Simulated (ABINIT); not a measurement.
WC:

```
W C
1.0
     0.00000    2.19268    2.19268
     2.19268    0.00000    2.19268
     2.19268    2.19268    0.00000
W C
1 1
Direct
  0.00000 0.00000 0.00000
  0.50000 0.50000 0.50000
```

Measurements of this composition are mostly on another form, of space group No. 187.

```yaml
Program: ABINIT 10.8.3 (patched build)
Task: single point
Functional: PBE
Potentials_or_basis: JTH PAW PBE v2.0
Cutoff: 517 eV
k_mesh: 10 × 10 × 10
Occupations: fermi-dirac, width 0.05 eV
Spin: no spin polarisation
```

On this cell: pressure -0.9 GPa; largest force zero by symmetry; band gap on the k mesh none (metal or under the smearing width).

The same run follows on a disturbed copy (atoms moved at random, drawn with an rms of 0.05 Å):

```
CELL_PARAMETERS angstrom
0.00000 2.19268 2.19268
2.19268 0.00000 2.19268
2.19268 2.19268 0.00000
ATOMIC_POSITIONS crystal
W 0.98258 0.99518 0.00280
C 0.51745 0.50594 0.48678
```

What does the disturbed cell give?

The energy (extrapolated to zero smearing) moves by +20.1 meV/atom; pressure 1.0 GPa; largest force 0.743 eV/Å; band gap on the k mesh none (metal or under the smearing width).

Forces on the atoms (eV/Å):
```
W   -0.083  0.292  0.678
C    0.083 -0.292 -0.678
```

Stress tensor (GPa, compression positive):
```
-1.03 -0.02  0.01
-0.02 -0.18 -0.03
 0.01 -0.03  4.27
```

Run times: of two timed runs behind this (PBE single point; inputs of 2 atoms), the shorter took 18 s of wall time and the longer 1.9 min, on one thread of Arm Neoverse V2. Launch command: `abinit run.abi > log 2>&1`. The hosts were shared with other jobs.
